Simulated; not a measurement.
# Hf (P6_3/mmc): a series of runs

One crystal, Hf, is run at these levels: PBEsol; tasks: relaxation of cell and atoms.

Program: an electronic-structure code. These are calculated values, not measurements. Logs are shortened: lines on timing, memory, paths and dates and some standing lists are left out, and cuts for length are marked.

**1. The structure**

It takes space group P6_3/mmc (No. 194, hexagonal). Conventional cell: a = 3.197 Å, b = 3.197 Å, c = 5.058 Å, α = 90.00°, β = 90.00°, γ = 120.00°. Around Hf (site symmetry -6m2) lie 12 Hf at 3.13 to 3.20 Å.

**2. Relaxation of cell and atoms, PBEsol, target pressure 5 GPa, at which the enthalpy is minimised**

File input.yaml:

```yaml
crystal:
  lattice:
    - [3.1967, 0.0, 0.0]
    - [-1.59835, 2.7684234083, 0.0]
    - [0.0, 0.0, 5.0578]
  atoms:
    - { symbol: Hf, position: [0.6666666667, 0.3333333333, 0.75] }
    - { symbol: Hf, position: [0.3333333333, 0.6666666667, 0.25] }
hamiltonian:
  xc: pbesol
  pseudopotentials: { kind: paw }
kpoints:
  mp_grid: { grid: [10, 10, 5] }
scf:
  occupations: { method: fermi_dirac, width: 0.05 }
output:
  forces: true
  stress: true
  eigenvalues: true
relax:
  f_tol: 0.01
  max_steps: 40
  cell: { stress_tol: 0.05, p_target: 5.0 }
```

Potentials or basis: built-in PAW.

The run is started by

```
> dft run input.yaml --threads 2 --pin off --max-ram 5632MiB --backend cpu --events-out ev --progress --plain --runs-dir out
```

Log:

```text
Warning: RAYON_NUM_THREADS=2 ignored (pool sized by the plan → 2); use --threads N
Engine: dft, x86_64-unknown-linux-gnu
Pseudopotentials: kind: paw
Pseudopotential: Hf, paw, valence charge 26, recommended cutoff 420 eV (normal), Hf.paw
Functional definition: PBEsol
  exchange = pbesol_x
  correlation = pbesol_c
Crystal: 2 atoms, lattice volume = 44.761 Å³
Basis set: ecut = 420 eV, 881 PW (Γ), exchange–correlation on 48×48×72 points (8 copies of the dense FFT grid, shifted against one another)
Bands: 32, of which v1, the nominal top of the filled ones, is band 26 counted from 1 (25 counted from 0)
Symmetry: 24 space group operations
Space group: P63/mmc (ITA 194), of the structure as read, at distance tolerance 3.6e-5 Å
k-points: 42 of 500
Non-local potential: Hf, projectors of the file, l = 0: 3, l = 1: 2, l = 2: 2, l = 3: 3
PAW form: soft (Blöchl's): semilocal exchange-correlation on the pseudo side does not see the compensation charge
PAW frozen core: Hf, regenerated for the run's functional, and the local potential with it (the file was generated under x = pbe(κ = 0.804, μ = 0.2195149727645171), c = pbe(β = 0.06672455060314922))
PAW one-centre angular grid: Hf, 590 points (default); XC on 64 Gauss nodes
Initial density: superposition of atomic densities (neutral atoms: chi_scale 0, normalization atom), corrected by the library's trained network
Initial wavefunctions: pseudopotential atomic-orbital guess
Functional: x = pbesol(κ = 0.804, μ = 0.12345679012345678), c = pbesol(β = 0.046)
SCF iter   1: F=—  HF=-31196.037117 eV  |F-HF|=—  |Δ(HF+E_count)|=         —  Δρ=2.94e-3  dr2=1.58e-3  ethr=1.77e-3  ⟨swp⟩=4.8  Hψ=4482  notcnv=0
preconditioner: auto → Kerker (q_TF=auto, 2.797 Å⁻¹)  [metal: Δε(μ)=0.138 eV  Ē_g=17.506 eV  σ=0.050 eV  W_gap=0.45  n_scr=22 (ndim 8)  ℏωp=38.5 eV  f_vac=0.000  D(μ)=1.26/eV (n_scr^D=2)]
SCF iter   2: F=—  HF=-31196.037557 eV  |F-HF|=—  |Δ(HF+E_count)|=   4.41e-4  Δρ=1.71e-3  dr2=5.04e-4  ethr=3.04e-6  ⟨swp⟩=2.1  Hψ=2662  notcnv=0
SCF iter   3: F=—  HF=-31196.037769 eV  |F-HF|=—  |Δ(HF+E_count)|=   2.11e-4  Δρ=5.94e-4  dr2=1.03e-4  ethr=9.70e-7  ⟨swp⟩=2.2  Hψ=2204  notcnv=0
SCF iter   4: F=—  HF=-31196.037745 eV  |F-HF|=—  |Δ(HF+E_count)|=   2.40e-5  Δρ=1.46e-4  dr2=6.97e-6  ethr=1.98e-7  ⟨swp⟩=2.0  Hψ=2407  notcnv=0  defer=1
SCF iter   5: F=—  HF=-31196.037758 eV  |F-HF|=—  |Δ(HF+E_count)|=   1.31e-5  Δρ=2.65e-5  dr2=2.12e-7  ethr=1.34e-8  ⟨swp⟩=2.1  Hψ=2428  notcnv=0  defer=1
SCF iter   6: F=-31196.037758 eV  HF=-31196.037758 eV  |F-HF|=4.14e-8  |Δ(HF+E_count)|=   6.49e-8  Δρ=1.41e-5  dr2=5.84e-8  ethr=1.92e-10  ⟨swp⟩=6.2  Hψ=6143  notcnv=0
SCF 1 converged in 6 iterations: F = -31196.037758 eV  dr2 = 5.84e-8
relax step   1: F+E_penalty+E_count = -31196.03775780 eV  Δ(F+E_penalty+E_count) = +0.000e0 eV  max|allowed force component| = 2.961e-16 eV/Å  Δτ_max = 0.0000 Å  P = -3.919 GPa  Ω = 44.761 Å³  (6 SCF iters, dr2 threshold 1.00e-7 eV, accepted)
Crystal: 2 atoms, lattice volume = 38.645 Å³
Basis set: ecut = 420 eV, 749 PW (Γ), exchange–correlation on 48×48×72 points (8 copies of the dense FFT grid, shifted against one another)
Initial density: handed on by an earlier stage of this run
Initial wavefunctions: those handed on with the density
iter 1 solved again at ethr=5.39e-6 eV; its pass at ethr=3.10e-3 eV (dr2=2.80e-3 eV) is discarded
SCF iter   1: F=—  HF=-31195.864894 eV  |F-HF|=—  |Δ(HF+E_count)|=         —  Δρ=4.33e-3  dr2=3.29e-3  ethr=5.39e-6  ⟨swp⟩=2.1  Hψ=7269  notcnv=0
preconditioner: auto → Resta (q_TF=auto, 2.867 Å⁻¹)  ε∞=6.5  [insulator: Δε(μ)=0.157 eV  Ē_g=17.596 eV  σ=0.050 eV  W_gap=0.53  n_scr=22 (ndim 8)  ℏωp=41.4 eV  f_vac=0.000  D(μ)=0.77/eV (n_scr^D=2)  ε∞_Penn≈6.5]
SCF iter   2: F=—  HF=-31195.863800 eV  |F-HF|=—  |Δ(HF+E_count)|=   1.09e-3  Δρ=1.70e-3  dr2=5.48e-4  ethr=5.39e-6  ⟨swp⟩=2.0  Hψ=2430  notcnv=0
SCF iter   3: F=—  HF=-31195.863876 eV  |F-HF|=—  |Δ(HF+E_count)|=   7.65e-5  Δρ=9.95e-4  dr2=2.00e-4  ethr=1.05e-6  ⟨swp⟩=2.0  Hψ=2308  notcnv=0
SCF iter   4: F=—  HF=-31195.864015 eV  |F-HF|=—  |Δ(HF+E_count)|=   1.39e-4  Δρ=3.50e-4  dr2=3.40e-5  ethr=3.85e-7  ⟨swp⟩=2.0  Hψ=2428  notcnv=0  defer=1
SCF iter   5: F=—  HF=-31195.863987 eV  |F-HF|=—  |Δ(HF+E_count)|=   2.84e-5  Δρ=3.87e-5  dr2=5.21e-7  ethr=6.54e-8  ⟨swp⟩=2.0  Hψ=2428  notcnv=0  defer=1
SCF iter   6: F=-31195.863987 eV  HF=-31195.863987 eV  |F-HF|=7.04e-8  |Δ(HF+E_count)|=   1.82e-7  Δρ=8.80e-6  dr2=3.82e-8  ethr=3.85e-10  ⟨swp⟩=5.9  Hψ=5936  notcnv=0
SCF 2 converged in 6 iterations: F = -31195.863987 eV  dr2 = 3.82e-8
relax step   2: F+E_penalty+E_count = -31195.86398675 eV  Δ(F+E_penalty+E_count) = +1.738e-1 eV  max|allowed force component| = 1.480e-16 eV/Å  Δτ_max = 0.0000 Å  P = +15.194 GPa  Ω = 38.645 Å³  energy of the carried Pulay correction = +1.794e-3 eV  (6 SCF iters, dr2 threshold 2.00e-7 eV, accepted)
[... 26 lines left out ...]
SCF iter   3: F=—  HF=-31196.032763 eV  |F-HF|=—  |Δ(HF+E_count)|=   6.94e-9  Δρ=7.22e-6  dr2=2.28e-8  ethr=1.28e-10  ⟨swp⟩=2.0  Hψ=1905  notcnv=0
SCF iter   4: F=-31196.032763 eV  HF=-31196.032763 eV  |F-HF|=2.55e-10  |Δ(HF+E_count)|=   8.92e-9  Δρ=1.12e-6  dr2=5.55e-10  ethr=3.93e-11  ⟨swp⟩=4.5  Hψ=4848  notcnv=0
SCF 5 converged in 4 iterations: F = -31196.032763 eV  dr2 = 5.55e-10
relax step   5: F+E_penalty+E_count = -31196.03276346 eV  Δ(F+E_penalty+E_count) = +7.179e-4 eV  max|allowed force component| = 1.388e-16 eV/Å  Δτ_max = 0.0000 Å  P = +5.001 GPa  Ω = 41.406 Å³  energy of the carried Pulay correction = +9.526e-4 eV  (4 SCF iters, dr2 threshold 2.04e-8 eV, accepted)
Initial wavefunctions: pseudopotential atomic-orbital guess (no wavefunctions were taken with the density)
iter 1 solved again at ethr=4.93e-9 eV; its pass at ethr=3.10e-3 eV (dr2=2.56e-6 eV) is discarded
SCF iter   1: F=—  HF=-31196.031864 eV  |F-HF|=—  |Δ(HF+E_count)|=         —  Δρ=8.92e-5  dr2=4.26e-7  ethr=4.93e-9  ⟨swp⟩=3.8  Hψ=8916  notcnv=0
SCF iter   2: F=—  HF=-31196.031858 eV  |F-HF|=—  |Δ(HF+E_count)|=   6.18e-6  Δρ=6.99e-5  dr2=9.71e-7  ethr=8.19e-10  ⟨swp⟩=3.0  Hψ=3010  notcnv=0
SCF iter   3: F=—  HF=-31196.031857 eV  |F-HF|=—  |Δ(HF+E_count)|=   2.57e-7  Δρ=3.88e-5  dr2=2.41e-7  ethr=8.19e-10  ⟨swp⟩=2.0  Hψ=2348  notcnv=0
SCF iter   4: F=—  HF=-31196.031857 eV  |F-HF|=—  |Δ(HF+E_count)|=   1.08e-8  Δρ=5.07e-6  dr2=5.97e-9  ethr=4.63e-10  ⟨swp⟩=3.0  Hψ=2433  notcnv=0
SCF iter   5: F=—  HF=-31196.031857 eV  |F-HF|=—  |Δ(HF+E_count)|=  4.87e-10  Δρ=1.05e-6  dr2=1.30e-10  ethr=1.15e-11  ⟨swp⟩=2.0  Hψ=2431  notcnv=0
SCF iter   6: F=-31196.031857 eV  HF=-31196.031857 eV  |F-HF|=1.09e-11  |Δ(HF+E_count)|=  1.20e-10  Δρ=1.26e-7  dr2=2.94e-12  ethr=1.00e-12  ⟨swp⟩=6.7  Hψ=7104  notcnv=0
SCF 6 converged in 6 iterations: F = -31196.031857 eV  dr2 = 2.94e-12
relax step   6: F+E_penalty+E_count = -31196.03185739 eV  Δ(F+E_penalty+E_count) = +9.061e-4 eV  max|allowed force component| = 9.252e-17 eV/Å  Δτ_max = 0.0000 Å  P = +4.994 GPa  Ω = 41.406 Å³  stress off target by 1.29e-2 GPa  SCF on the basis re-selected at this cell (its energy is not comparable with the rows above)  (6 SCF iters)
basis re-selected at this cell: Δ(F+E_penalty+E_count) = +9.061e-4 eV, ΔP = -0.007 GPa vs the last step (what re-selecting the basis moved, of the pressure what is left beyond the Pulay correction that the steps carried, after the strain that the cell walked since its last selection, with what the two solves' SCF thresholds leave and, on support functions, any second-order correction that the steps lacked; it is no measure of the basis error at this ecutwfc). This SCF's stress stands 1.29e-2 GPa from its target on what of the cell is left free (relax.cell.stress_tol is 5.00e-2 GPa) and its largest allowed force component is 9.25e-17 eV/Å (relax.f_tol is 1.00e-2 eV/Å): within both
SCF converged after 6 iterations
Free energy (F): -31196.031857 eV
Harris-Foulkes:  -31196.031857 eV  (|F-HF|=1.09e-11)
Internal energy: -31196.023927 eV  (E = F + TS)
E sigma→0 (E₀):  -31196.027892 eV
Entropy (-TS):   -0.007931 eV (-3.965 meV/atom)
Fermi energy:    21.463249 eV
--- Per-component energies (eV) ---
  E_band       = 163.781768
  E_kinetic    = 855.017685
  E_local      = -9737.466353  (includes V_loc(G=0)·N_el)
  E_nonlocal   = -2476.700226
  E_hartree    = 4611.721234
  E_xc         = -597.717229
  E_vxc        = -534.808999  (∫ρ·V_xc dr)
  E_paw        = -13616.201945  (= ΣΔE_a)
  E_vpaw       = 2834.297120  (= ΣTr[D̂ρ^β])
  E_aug_tail   = -0.000003  (compensation charges beyond the density's cutoff)
  E_ewald      = -10237.179274
  E_core_change = 2.502183  (= ΣΔE_core)
  E_smearing   = -0.007931  (= −TS)
  E_closure    = -0.000000  (closes the sum)
  Σ components = -31196.031857   (vs F -31196.031857, Δ=0.00e0)
--- Forces (eV/Å), atoms counted from 1 ---
  atom   1  Hf    -0.00000000    -0.00000000    -0.00000000
  atom   2  Hf     0.00000000     0.00000000     0.00000000
  max |Σ_I F_I| component: 3.70e-17 eV/Å
--- Stress (GPa, compression-positive) ---
        4.996826       0.000000       0.000000
        0.000000       4.996826      -0.000000
        0.000000      -0.000000       4.987120
  P = ⅓ Tr σ = 4.9936 GPa (49.936 kbar)
--- Band table (eV; the first three rows and the last of 42) ---
  k-point 0: bands = ["-40.2091", "-40.1075", "-9.5219", "-8.5615", "-8.5615", "-8.3974", "-8.3974", "-8.3950", "9.8270", "9.8671", "9.8722", "9.8722", "9.8744", "9.8744", "9.8763", "9.8884", "9.8884", "9.8974", "9.9220", "9.9220", "9.9721", "9.9765", "13.8526", "17.5218", "22.4584", "22.6578", "22.6578", "22.9672", "23.5674", "23.5674", "24.2647", "24.2647"]
  k-point 1: bands = ["-40.1995", "-40.1173", "-9.4221", "-8.5460", "-8.5460", "-8.5115", "-8.4133", "-8.4133", "9.8283", "9.8560", "9.8560", "9.8664", "9.8730", "9.8757", "9.8757", "9.8973", "9.8973", "9.8991", "9.9292", "9.9292", "9.9725", "9.9761", "14.2511", "17.3631", "21.9189", "22.4815", "22.4815", "22.6343", "23.2600", "23.2600", "24.8721", "24.8721"]
  k-point 2: bands = ["-40.1743", "-40.1429", "-9.1538", "-8.8067", "-8.5052", "-8.5052", "-8.4545", "-8.4545", "9.8350", "9.8490", "9.8506", "9.8506", "9.8584", "9.8584", "9.8852", "9.8956", "9.9195", "9.9195", "9.9315", "9.9315", "9.9736", "9.9750", "15.3146", "16.5945", "21.4808", "21.9168", "22.4262", "22.4262", "22.7309", "22.7309", "26.0750", "26.0750"]
  k-point 41: bands = ["-40.1032", "-40.0992", "-9.2680", "-9.2532", "-9.0139", "-8.9119", "-8.6055", "-8.5739", "9.8577", "9.8667", "9.8703", "9.8760", "9.8792", "9.8826", "9.8931", "9.8964", "9.8968", "9.8988", "9.9002", "9.9076", "9.9484", "9.9487", "19.2198", "19.2390", "20.1527", "20.2864", "21.2720", "21.5262", "23.7084", "24.6330", "27.0021", "27.3908"]
--- Relaxed structure (5 steps of the walk, 5 accepted, 1 SCFs on fresh bases) ---
  F+E_penalty+E_count = -31196.03185739 eV   max|allowed force component| = 9.252e-17 eV/Å   (the final SCF, on the basis selected at the relaxed cell)
  cell:  # Å, volume = 41.4057 Å³
    - [3.114505888306958, -2.7743654496521145e-33, 3.756953213070571e-34]
    - [-1.557252944153479, 2.697241219510045, -2.6225339275692997e-18]
    - [5.944229349326448e-34, -4.791265692648706e-18, 4.928911733037845]
  atoms:
    - { symbol: Hf, position: [0.6666666666666666, 0.3333333333333333, 0.7500000000000001] }
    - { symbol: Hf, position: [0.3333333333333333, 0.6666666666666666, 0.25000000000000006] }
```

Wall time 14 s (2 threads of Intel Xeon Platinum 8488C (Sapphire Rapids), shared host); peak memory 0.43 GiB.

Results:

| Property | Result |
| --- | --- |
| Free energy | -31196.0319 eV |
| Relaxed volume | 20.70 Å³/atom |
| Relaxed cell | a = 3.115 Å, b = 3.115 Å, c = 4.929 Å, α = 90.00°, β = 90.00°, γ = 120.00° |
| Space group after relaxing (to 0.05 Å) | P6_3/mmc (No. 194) |
| Energy change on relaxing (the enthalpy is what falls) | +3.0 meV/atom |
| Ionic steps | 6 |
| Pressure after relaxing | 5.0 GPa |
| Band gap on the k mesh | none (metal or under the smearing width) |

Step by step:
| step | energy change (eV) | largest force (eV/Å) | volume (Å³) |
| --- | --- | --- | --- |
| 1 | 0.0000 | 0.0000 | 44.76 |
| 2 | 0.1738 | 0.0000 | 38.65 |
| 3 | -0.0028 | 0.0000 | 41.68 |
| 4 | 0.0043 | 0.0000 | 41.43 |
| 5 | 0.0050 | 0.0000 | 41.41 |
| 6 | 0.0059 | 0.0000 | 41.41 |

Final structure:
```
CELL_PARAMETERS angstrom
3.11451 0.00000 0.00000
-1.55725 2.69724 0.00000
0.00000 0.00000 4.92891
ATOMIC_POSITIONS crystal
Hf 0.66667 0.33333 0.75000
Hf 0.33333 0.66667 0.25000
```

Caveat: the plane-wave basis is chosen anew once the cell has moved, so the energies of steps on either side of that aren't comparable; the PAW data sets come from PBE, with cores solved anew for the run's functional, which leaves a small shift of forces and pressure. The run has no spin-orbit coupling, so splittings on Hf are missing.

**3. Relaxation of cell and atoms, PBEsol, target pressure 10 GPa, at which the enthalpy is minimised**

input.yaml, as its differences from that of step 2:

```diff
@@ -22,2 +22,2 @@
   max_steps: 40
-  cell: { stress_tol: 0.05, p_target: 5.0 }
+  cell: { stress_tol: 0.05, p_target: 10.0 }
```

Potentials or basis: built-in PAW.

The run is started by

```
> dft run input.yaml --threads 2 --pin off --max-ram 5632MiB --backend cpu --events-out ev --progress --plain --runs-dir out
```

Run time: 17 s. Hardware: 2 threads of Intel Xeon Platinum 8488C (Sapphire Rapids), shared host; peak memory 0.43 GiB.

The run converged. Its results:

* Free energy: -31195.9638 eV
* Relaxed volume: 19.97 Å³/atom
* Relaxed cell: a = 3.075 Å, b = 3.075 Å, c = 4.876 Å, α = 90.00°, β = 90.00°, γ = 120.00°
* Space group after relaxing (to 0.05 Å): P6_3/mmc (No. 194)
* Energy change on relaxing (the enthalpy is what falls): +37.0 meV/atom
* Ionic steps: 8
* Pressure after relaxing: 10.0 GPa
* Band gap on the k mesh: none (metal or under the smearing width)

The path:
```csv
step,energy change (eV),largest force (eV/Å),volume (Å³)
1,0.0000,0.0000,44.76
2,0.1869,0.0000,38.51
3,0.0601,0.0000,40.15
4,0.0725,0.0000,39.94
5,0.0724,0.0000,39.94
6,0.0736,0.0000,39.94
7,0.0740,0.0000,39.94
8,0.0740,0.0000,39.94
```

Final structure:
```
Hf
1.0
     3.07544    0.00000    0.00000
    -1.53772    2.66341    0.00000
     0.00000    0.00000    4.87570
Hf
2
Direct
  0.66667 0.33333 0.75000
  0.33333 0.66667 0.25000
```

Levels at points of the mesh, in eV from the Fermi level:
```
            k point  band 22  band 23  band 24  band 25  band 26  band 27  band 28  band 29  band 30  band 31
 (0.00, 0.00, 0.00)   -11.40    -7.73    -4.07     1.14     1.19     1.19     1.49     2.14     2.14     2.88
(0.00, -0.50, 0.00)   -11.43    -3.53    -3.19    -2.60    -0.53     0.75     1.03     1.89     6.68     7.28
```

Caveat: the plane-wave basis is chosen anew once the cell has moved, so the energies of steps on either side of that aren't comparable; the PAW data sets come from PBE, with cores solved anew for the run's functional, which leaves a small shift of forces and pressure. The run has no spin-orbit coupling, so splittings on Hf are missing.

**4. Relaxation of cell and atoms, PBEsol, target pressure 20 GPa, at which the enthalpy is minimised**

input.yaml, as its differences from that of step 3:

```diff
@@ -22,2 +22,2 @@
   max_steps: 40
-  cell: { stress_tol: 0.05, p_target: 10.0 }
+  cell: { stress_tol: 0.05, p_target: 20.0 }
```

The run is started by

```
> dft run input.yaml --threads 2 --pin off --max-ram 5632MiB --backend cpu --events-out ev --progress --plain --runs-dir out
```

Wall time 14 s (2 threads of Intel Xeon Platinum 8488C (Sapphire Rapids), shared host); peak memory 0.43 GiB.

The run converged. Its results:

| Quantity | Value |
| --- | --- |
| Free energy | -31195.7446 eV |
| Relaxed volume | 18.78 Å³/atom |
| Relaxed cell | a = 3.009 Å, b = 3.009 Å, c = 4.792 Å, α = 90.00°, β = 90.00°, γ = 120.00° |
| Space group after relaxing (to 0.05 Å) | P6_3/mmc (No. 194) |
| Energy change on relaxing (the enthalpy is what falls) | +146.6 meV/atom |
| Ionic steps | 6 |
| Pressure after relaxing | 20.0 GPa |
| Band gap on the k mesh | none (metal or under the smearing width) |

Step by step:
| step | energy change (eV) | largest force (eV/Å) | volume (Å³) |
| --- | --- | --- | --- |
| 1 | 0.0000 | 0.0000 | 44.76 |
| 2 | 0.1842 | 0.0000 | 38.53 |
| 3 | 0.3152 | 0.0000 | 37.38 |
| 4 | 0.2910 | 0.0000 | 37.57 |
| 5 | 0.2915 | 0.0000 | 37.56 |
| 6 | 0.2932 | 0.0000 | 37.56 |

Final structure:
```
CELL_PARAMETERS angstrom
3.00857 0.00000 0.00000
-1.50428 2.60549 0.00000
0.00000 0.00000 4.79179
ATOMIC_POSITIONS crystal
Hf 0.66667 0.33333 0.75000
Hf 0.33333 0.66667 0.25000
```

Levels at points of the mesh, in eV from the Fermi level:
```csv
k point,band 22,band 23,band 24,band 25,band 26,band 27,band 28,band 29,band 30,band 31
"(0.00, 0.00, 0.00)",-11.27,-7.94,-4.32,1.17,1.17,1.39,1.43,2.18,2.18,3.03
"(0.00, -0.50, 0.00)",-11.30,-3.65,-3.49,-2.85,-0.35,0.72,1.07,1.97,7.14,7.78
```

Caveat: the volume moved by over 15 %; the plane-wave basis is chosen anew once the cell has moved, so the energies of steps on either side of that aren't comparable; the PAW data sets come from PBE, with cores solved anew for the run's functional, which leaves a small shift of forces and pressure.

**5. Overview**

| cell | target pressure (GPa) | gap on the mesh (eV) | pressure (GPa) |
| --- | --- | --- | --- |
| relaxed to 5 GPa | 5 | none | 5.0 |
| relaxed to 10 GPa | 10 | none | 10.0 |
| relaxed to 20 GPa | 20 | none | 20.0 |

Alike in all rows: task relaxation of cell and atoms; level PBEsol; potentials or basis built-in PAW; no spin polarisation; k mesh 10 × 10 × 5; cutoff (eV) 420; smearing fermi-dirac 0.05 eV.

Caveats: the plane-wave basis is chosen anew once the cell has moved, so the energies of steps on either side of that aren't comparable; the PAW data sets come from PBE, with cores solved anew for the run's functional, which leaves a small shift of forces and pressure; the volume moved by over 15 % (some runs).

Total energies depend on the potentials used, so only differences within one code and one set of settings carry meaning.
